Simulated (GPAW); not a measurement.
# TmSb (Fm-3m) in GPAW: convergence with plane-wave cutoff (eV)

Aim: find how far plane-wave cutoff (eV) must go before the results for TmSb settle, at LDA. This setting moves, with any that are tied to it; all else stays.

Everything below comes from runs of GPAW 26.7.0. Logs are shortened: lines on timing, memory, paths and dates and some standing lists are left out, and cuts for length are marked. The log counts tension as positive stress, the text compression.

## (1) The structure

Symmetry: Fm-3m, No. 225, cubic system. Conventional cell: a = 6.105 Å, b = 6.105 Å, c = 6.105 Å, α = 90.00°, β = 90.00°, γ = 90.00°. Around Tm (site symmetry m-3m) lie 6 Sb at 3.05 Å. Sb (site symmetry m-3m) has 6 Tm at 3.05 Å as nearest neighbours.

## (2) With plane-wave cutoff (eV) 300

Contents of run.py:

```python
from ase.dft.bandgap import bandgap
from ase.io import read, write
from ase.units import GPa
from gpaw import GPAW, PW

atoms = read('POSCAR')
atoms.set_initial_magnetic_moments([2.0, 0.0])

calc = GPAW(mode=PW(300),
            xc='LDA',
            kpts={'size': (5, 5, 5), 'gamma': True},
            occupations={'name': 'fermi-dirac', 'width': 0.05},
            nbands=34,
            convergence={'density': 1e-05, 'energy': 1e-05},
            maxiter=100,
            txt='gpaw.txt')
atoms.calc = calc
energy = atoms.get_potential_energy()
forces = atoms.get_forces()
stress = atoms.get_stress()
calc.write('gs.gpw')
write('result.traj', atoms)
print(f'Energy: {energy:.6f} eV')
print('Forces (eV/A):')
print(forces.round(4))
print('Stress (GPa):', (stress / GPa).round(3))
print('Moments:', calc.get_magnetic_moments().round(3))
print('Fermi level:', round(calc.get_fermi_level(), 4), 'eV')
print(f'Gap: {bandgap(calc)[0]:.4f} eV, direct: {bandgap(calc, direct=True)[0]:.4f} eV')
```

Contents of POSCAR:

```
TmSb
1.0
    0.0000000000      3.0527000000      3.0527000000
    3.0527000000      0.0000000000      3.0527000000
    3.0527000000      3.0527000000      0.0000000000
Tm Sb
1 1
Direct
    0.5000000000      0.5000000000      0.5000000000
    0.0000000000      0.0000000000      0.0000000000
```

Potentials or basis: the program's PAW data sets (release 1.2.1) made for this functional, pw.

The run is started by

```
OMP_NUM_THREADS=1 python run.py
```

It took 28 s on 1 thread of Arm Neoverse V1, shared host; peak memory 0.16 GiB.

Results:

```
Free energy            : -8.2247 eV
Pressure               : -6.0 GPa
Band gap on the k mesh : none (metal or under the smearing width)
Net moment             : 1.37 μB per cell
Site moments           : Tm +1.36; Sb +0.00 μB
```

## (3) With plane-wave cutoff (eV) 350

Changes to run.py since step 2:

```diff
@@ -8,3 +8,3 @@
 
-calc = GPAW(mode=PW(300),
+calc = GPAW(mode=PW(350),
             xc='LDA',
```

POSCAR is that of step 2.

Potentials or basis: the program's PAW data sets (release 1.2.1) made for this functional, pw.

The run is started by

```
OMP_NUM_THREADS=1 python run.py
```

Run time: 27 s. Hardware: 1 thread of Arm Neoverse V1, shared host; peak memory 0.17 GiB.

What came out:

```yaml
Free_energy: -8.6119 eV
Pressure: -6.0 GPa
Band_gap_on_the_k_mesh: none (metal or under the smearing width)
Net_moment: 1.37 μB per cell
Site_moments: Tm +1.35; Sb +0.00 μB
```

## (4) With plane-wave cutoff (eV) 400

Changes to run.py since step 3:

```diff
@@ -8,3 +8,3 @@
 
-calc = GPAW(mode=PW(350),
+calc = GPAW(mode=PW(400),
             xc='LDA',
```

POSCAR is that of step 3.

The run is started by

```
OMP_NUM_THREADS=1 python run.py
```

It took 30 s on 1 thread of Arm Neoverse V1, shared host; peak memory 0.17 GiB.

Results:

```
Free energy            : -8.9131 eV
Pressure               : -4.9 GPa
Band gap on the k mesh : none (metal or under the smearing width)
Net moment             : 1.36 μB per cell
Site moments           : Tm +1.35; Sb +0.00 μB
```

## (5) With plane-wave cutoff (eV) 500

Changes to run.py since step 4:

```diff
@@ -8,3 +8,3 @@
 
-calc = GPAW(mode=PW(400),
+calc = GPAW(mode=PW(500),
             xc='LDA',
```

POSCAR is that of step 4.

The run is started by

```
OMP_NUM_THREADS=1 python run.py
```

Wall time 54 s (1 thread of Arm Neoverse V1, shared host); peak memory 0.19 GiB.

What came out:

```yaml
Free_energy: -9.1602 eV
Pressure: -1.9 GPa
Band_gap_on_the_k_mesh: none (metal or under the smearing width)
Net_moment: 1.36 μB per cell
Site_moments: Tm +1.34; Sb +0.00 μB
```

## (6) With plane-wave cutoff (eV) 600

Changes to run.py since step 5:

```diff
@@ -8,3 +8,3 @@
 
-calc = GPAW(mode=PW(500),
+calc = GPAW(mode=PW(600),
             xc='LDA',
```

POSCAR is that of step 5.

Potentials or basis: the program's PAW data sets (release 1.2.1) made for this functional, pw.

The run is started by

```
OMP_NUM_THREADS=1 python run.py
```

Run time: 53 s. Hardware: 1 thread of Arm Neoverse V1, shared host; peak memory 0.2 GiB.

It converged, with:

```yaml
Free_energy: -9.1832 eV
Pressure: -1.3 GPa
Band_gap_on_the_k_mesh: none (metal or under the smearing width)
Net_moment: 1.36 μB per cell
Site_moments: Tm +1.34; Sb +0.00 μB
```

## (7) With plane-wave cutoff (eV) 700

Changes to run.py since step 6:

```diff
@@ -8,3 +8,3 @@
 
-calc = GPAW(mode=PW(600),
+calc = GPAW(mode=PW(700),
             xc='LDA',
```

POSCAR is that of step 6.

The run is started by

```
OMP_NUM_THREADS=1 python run.py
```

Run time: 78 s. Hardware: 1 thread of Arm Neoverse V1, shared host; peak memory 0.22 GiB.

It converged, with:

| Quantity | Value |
| --- | --- |
| Free energy | -9.2004 eV |
| Pressure | -1.4 GPa |
| Band gap on the k mesh | none (metal or under the smearing width) |
| Net moment | 1.36 μB per cell |
| Site moments | Tm +1.34; Sb +0.00 μB |

## (8) With plane-wave cutoff (eV) 800

Changes to run.py since step 7:

```diff
@@ -8,3 +8,3 @@
 
-calc = GPAW(mode=PW(700),
+calc = GPAW(mode=PW(800),
             xc='LDA',
```

POSCAR is that of step 7.

The run is started by

```
OMP_NUM_THREADS=1 python run.py
```

Run time: 1.7 min. Hardware: 1 thread of Arm Neoverse V1, shared host; peak memory 0.25 GiB.

Results (log left out):

```yaml
Free_energy: -9.2110 eV
Pressure: -1.2 GPa
Band_gap_on_the_k_mesh: none (metal or under the smearing width)
Net_moment: 1.36 μB per cell
Site_moments: Tm +1.34; Sb +0.00 μB
```

## (9) With plane-wave cutoff (eV) 1000

Changes to run.py since step 8:

```diff
@@ -8,3 +8,3 @@
 
-calc = GPAW(mode=PW(800),
+calc = GPAW(mode=PW(1000),
             xc='LDA',
```

POSCAR is that of step 8.

Potentials or basis: the program's PAW data sets (release 1.2.1) made for this functional, pw.

The run is started by

```
OMP_NUM_THREADS=1 python run.py
```

Run time: 96 s. Hardware: 1 thread of Arm Neoverse V1, shared host; peak memory 0.29 GiB.

Results (log left out):

- Free energy: -9.2149 eV
- Pressure: -1.2 GPa
- Band gap on the k mesh: none (metal or under the smearing width)
- Net moment: 1.36 μB per cell
- Site moments: Tm +1.34; Sb +0.00 μB

## (10) With plane-wave cutoff (eV) 1200

Changes to run.py since step 9:

```diff
@@ -8,3 +8,3 @@
 
-calc = GPAW(mode=PW(1000),
+calc = GPAW(mode=PW(1200),
             xc='LDA',
```

POSCAR is that of step 9.

Potentials or basis: the program's PAW data sets (release 1.2.1) made for this functional, pw.

The run is started by

```
OMP_NUM_THREADS=1 python run.py
```

gpaw.txt:

```text
__  _  _
 | _ |_)|_||  |
 |__||  | ||/\| - 26.7.0

Input parameters:
  mode=PW(ecut=1200.0),
  convergence={'density': 1e-05, 'energy': 1e-05},
  kpts=MonkhorstPack(size=(5, 5, 5), gamma=True),
  maxiter=100,
  nbands=34,
  occupations=Occupations(name='fermi-dirac', width=0.05),
  xc=XC(name='LDA')

Diagonalizing LCAO Hamiltonian
Converting LCAO to pw mode

                Tm

       Sb

Atoms  # Å, Bohr magnetons
|   | symbol |        x |        y |        z |    initial magnetic moments |
|---|--------|----------|----------|----------|-----------------------------|
| 0 |     Tm | 3.052700 | 3.052700 | 3.052700 | ( 0.0000,  0.0000,  2.0000) |
| 1 |     Sb | 0.000000 | 0.000000 | 0.000000 | ( 0.0000,  0.0000,  0.0000) |

Unit cell  # Å
| periodic |        x |        y |        z |  lengths |    angles |
|----------|----------|----------|----------|----------|-----------|
|      yes | 0.000000 | 3.052700 | 3.052700 | 4.317170 | 60.000000 |
|      yes | 3.052700 | 0.000000 | 3.052700 | 4.317170 | 60.000000 |
|      yes | 3.052700 | 3.052700 | 0.000000 | 4.317170 | 60.000000 |

Number of symmetries: 48
Symmetry operations  # r_c * U_cc + t_c -> r_c
|    | kind |            matrix            |
|----|------|------------------------------|
|  0 |  σ   |  1, 0, 0,  1, 0,-1,  1,-1, 0 |
|  1 |  C2  |  1, 0, 0,  1,-1, 0,  1, 0,-1 |
|  2 |  E   |  1, 0, 0,  0, 1, 0,  0, 0, 1 |
|  3 |  σ   |  1, 0, 0,  0, 0, 1,  0, 1, 0 |
|  4 |  C4  |  1, 0,-1,  1, 0, 0,  1,-1, 0 |
|  5 |  S6  |  1, 0,-1,  1,-1, 0,  1, 0, 0 |
|  6 |  σ   |  1, 0,-1,  0, 1,-1,  0, 0,-1 |
|  7 |  C3  |  1, 0,-1,  0, 0,-1,  0, 1,-1 |
|  8 |  S6  |  1,-1, 0,  1, 0, 0,  1, 0,-1 |
|  9 |  C4  |  1,-1, 0,  1, 0,-1,  1, 0, 0 |
| 10 |  C3  |  1,-1, 0,  0,-1, 1,  0,-1, 0 |
| 11 |  σ   |  1,-1, 0,  0,-1, 0,  0,-1, 1 |
| 12 |  σ   |  0, 1, 0,  1, 0, 0,  0, 0, 1 |
| 13 |  C4  |  0, 1, 0,  0, 1,-1, -1, 1, 0 |
| 14 |  C3  |  0, 1, 0,  0, 0, 1,  1, 0, 0 |
| 15 |  S6  |  0, 1, 0, -1, 1, 0,  0, 1,-1 |
| 16 |  C2  |  0, 1,-1,  1, 0,-1,  0, 0,-1 |
| 17 |  σ   |  0, 1,-1,  0, 1, 0, -1, 1, 0 |
| 18 |  S4  |  0, 1,-1,  0, 0,-1,  1, 0,-1 |
| 19 |  C4  |  0, 1,-1, -1, 1, 0,  0, 1, 0 |
| 20 |  C3  |  0, 0, 1,  1, 0, 0,  0, 1, 0 |
| 21 |  σ   |  0, 0, 1,  0, 1, 0,  1, 0, 0 |
| 22 |  S6  |  0, 0, 1,  0,-1, 1, -1, 0, 1 |
| 23 |  C4  |  0, 0, 1, -1, 0, 1,  0,-1, 1 |
| 24 |  S4  |  0, 0,-1,  1, 0,-1,  0, 1,-1 |
| 25 |  C3  |  0, 0,-1,  0, 1,-1,  1, 0,-1 |
| 26 |  C2  |  0, 0,-1,  0,-1, 0, -1, 0, 0 |
| 27 |  S6  |  0, 0,-1, -1, 0, 0,  0,-1, 0 |
| 28 |  S4  |  0,-1, 1,  1,-1, 0,  0,-1, 0 |
| 29 |  C4  |  0,-1, 1,  0, 0, 1, -1, 0, 1 |
| 30 |  C2  |  0,-1, 1,  0,-1, 0,  1,-1, 0 |
| 31 |  σ   |  0,-1, 1, -1, 0, 1,  0, 0, 1 |
| 32 |  C3  |  0,-1, 0,  1,-1, 0,  0,-1, 1 |
| 33 |  S6  |  0,-1, 0,  0, 0,-1, -1, 0, 0 |
| 34 |  S4  |  0,-1, 0,  0,-1, 1,  1,-1, 0 |
| 35 |  C2  |  0,-1, 0, -1, 0, 0,  0, 0,-1 |
| 36 |  C2  | -1, 1, 0,  0, 1, 0,  0, 1,-1 |
| 37 |  S6  | -1, 1, 0,  0, 1,-1,  0, 1, 0 |
| 38 |  S4  | -1, 1, 0, -1, 0, 1, -1, 0, 0 |
| 39 |  C3  | -1, 1, 0, -1, 0, 0, -1, 0, 1 |
| 40 |  S6  | -1, 0, 1,  0, 0, 1,  0,-1, 1 |
| 41 |  C2  | -1, 0, 1,  0,-1, 1,  0, 0, 1 |
| 42 |  C3  | -1, 0, 1, -1, 1, 0, -1, 0, 0 |
| 43 |  S4  | -1, 0, 1, -1, 0, 0, -1, 1, 0 |
| 44 |  C2  | -1, 0, 0,  0, 0,-1,  0,-1, 0 |
[... 98 lines left out ...]

    Using partial waves for Sb as LCAO basis

Reference energy: -545090.877214  # eV

eigensolver:
  PPCG
  Converge bands: occupied
  niter=2

density mixing:
  MSR1-Mixer
  Pratt-step length: 0.05
  Maximum mixing coefficient: 0.75
  Old densities: 10
  SVD Regularization: 0.005
  Good broyden scale: 1.0
  Trust region scale: 1.0
  Backstep threshold: 4.0
  History deletion threshold: 6.0
  Fourier metric: weight=20.0, sigma=0.015

occupation numbers:
  Fermi-Dirac:
    width: 0.0500  # eV

poisson solver:
  ecut: 9600.0  # eV

xc functional:
  name: None

convergence criteria:
- Maximum integral of absolute [dens]ity change: 1e-05 electrons / valence electron
- Maximum [total energy] change in last 3 cyles: 1e-05 eV / valence electron
- Maximum integral of absolute [eigenst]ate change: 4e-08 eV^2 / valence electron
maximum number of iterations: 100

SCF iterations
|iter     | |      energy | eigst |  dens |  magmom |
|---------|-|-------------|-------|-------|---------|
|iter:   1| |  -19.978023 | +0.47 |       |  +1.8392|
|iter:   2| |  -14.651460 | -1.36 | -0.83 |  +1.7660|
|iter:   3| | -101.792264 | +0.16 | -0.88 |  +0.9065|
|iter:   4| |  -11.503467 | +0.34 | -0.20 |  +1.0986|
|iter:   5| |   -9.181178 | -1.21 | -0.87 |  +1.3137|
|iter:   6| |   -9.265101 | -2.42 | -1.35 |  +1.3387|
|iter:   7| |   -9.423231 | -2.02 | -1.42 |  +1.1253|
|iter:   8| |   -9.175220 | -2.09 | -1.23 |  +1.2416|
|iter:   9| |   -9.147579 | -3.70 | -1.87 |  +1.2252|
|iter:  10| |   -9.155911 | -4.42 | -1.97 |  +1.2242|
|iter:  11| |   -9.150240 | -4.45 | -2.06 |  +1.2314|
|iter:  12| |   -9.150819 | -4.21 | -2.11 |  +1.2519|
|iter:  13| |   -9.152060 | -4.48 | -2.27 |  +1.3149|
|iter:  14| |   -9.152306 | -4.47 | -2.21 |  +1.3563|
|iter:  15| |   -9.152153c| -6.05 | -3.31 |  +1.3554|
|iter:  16| |   -9.152280c| -6.78 | -3.45 |  +1.3580|
|iter:  17| |   -9.152294c| -7.75c| -4.15 |  +1.3586|
|iter:  18| |   -9.152295c| -8.63c| -4.61 |  +1.3588|
|iter:  19| |   -9.152295c| -8.56c| -5.18c|  +1.3589|

Converged in 19 steps
Energy contributions relative to reference atoms: (reference = -545090.877214)

Energy contributions:
  Kinetic:         -51.571080
  Coulomb:          47.315367
  Zero:              0.896666
  External:          0.000000
  Xc:               -5.727478
  Entropy:          -0.131540
  Spinorbit:         0.000000
  ----------------------------
  Free energy:      -9.218065
  Extrapolated:     -9.152295

dipole moment: (-22.240730, -22.240730, -22.240730)  # |e|*Ang

Total magnetic moment: (0.000000, 0.000000, 1.358867)

Local magnetic moments
|        x |        y |        z |
|----------|----------|----------|
| 0.000000 | 0.000000 | 1.341800 |  # Tm   0
| 0.000000 | 0.000000 | 0.001513 |  # Sb   1

Fermi level: 6.793
Eigenvalues  # (at kpt = [0.000, 0.000, 0.000])
| band index |      eig [eV] | occ [0-1] |      eig [eV] | occ [0-1] |
|------------|---------------|-----------|---------------|-----------|
|          0 |       -43.090 |     1.000 |       -42.539 |     1.000 |
|        ... |               |           |               |           |
|          9 |        -2.923 |     1.000 |        -2.909 |     1.000 |
|         10 |         5.518 |     1.000 |         6.411 |     1.000 |
|         11 |         5.518 |     1.000 |         6.411 |     1.000 |
|         12 |         5.518 |     1.000 |         6.411 |     1.000 |
|         13 |         5.683 |     1.000 |         6.662 |     0.932 |
|         14 |         5.712 |     1.000 |         6.721 |     0.810 |
[... 8 lines left out ...]
|         23 |        10.063 |     0.000 |        10.162 |     0.000 |
|         24 |        10.063 |     0.000 |        10.162 |     0.000 |
|        ... |               |           |               |           |
|         33 |        24.481 |     0.000 |        24.598 |     0.000 |

No gap
No difference between direct/indirect transitions

Forces  # eV/Ang
|        x |        y |       z |
|----------|----------|---------|
|  0.00000 | -0.00000 | 0.00000 |  # Tm   0
| -0.00000 |  0.00000 | 0.00000 |  # Sb   1

Stress tensor  # eV/Ang^3
|         x |         y |         z |
|-----------|-----------|-----------|
|  0.007418 | -0.000000 |  0.000000 |
| -0.000000 |  0.007418 | -0.000000 |
|  0.000000 | -0.000000 |  0.007418 |

# Writing to gs.gpw (mode='')
```

Wall time 2.7 min (1 thread of Arm Neoverse V1, shared host); peak memory 0.34 GiB.

What came out:

```yaml
Free_energy: -9.2181 eV
Pressure: -1.2 GPa
Band_gap_on_the_k_mesh: none (metal or under the smearing width)
Net_moment: 1.36 μB per cell
Site_moments: Tm +1.34; Sb +0.00 μB
```

## (11) Summary

| plane-wave cutoff (eV) | energy less the tightest run, at zero smearing (meV/atom) | pressure (GPa) | largest site moment (μB) | SCF cycles | CPU time (s) | peak memory (GiB) |
| --- | --- | --- | --- | --- | --- | --- |
| 300 | 497.05 | -6.01 | 1.36 | 18 | 28 | 0.16 |
| 350 | 303.33 | -5.98 | 1.35 | 19 | 27 | 0.17 |
| 400 | 152.53 | -4.86 | 1.35 | 19 | 30 | 0.17 |
| 500 | 28.95 | -1.88 | 1.34 | 20 | 54 | 0.19 |
| 600 | 17.47 | -1.33 | 1.34 | 20 | 53 | 0.2 |
| 700 | 8.82 | -1.43 | 1.34 | 20 | 78 | 0.22 |
| 800 | 3.56 | -1.24 | 1.34 | 20 | 100 | 0.25 |
| 1000 | 1.59 | -1.25 | 1.34 | 20 | 96 | 0.29 |
| 1200 | 0.00 | -1.19 | 1.34 | 19 | 160 | 0.34 |

Against the tightest run, the pressure stays within 0.1 GPa from 800 on; the largest site moment stays within 0.02 μB from 300 on. Not settled before the last step: the energy (to 1 meV/atom). The tightest run that finished is the yardstick and may itself not be fully converged.

Caveats: one-centre terms of the f shell are cut off; the magnetic or orbital state may not be the lowest; spin-orbit coupling is left out, which moves the levels of the heavy elements; without U or exact exchange the f levels are misplaced, which can close gaps and shift moments and volumes.
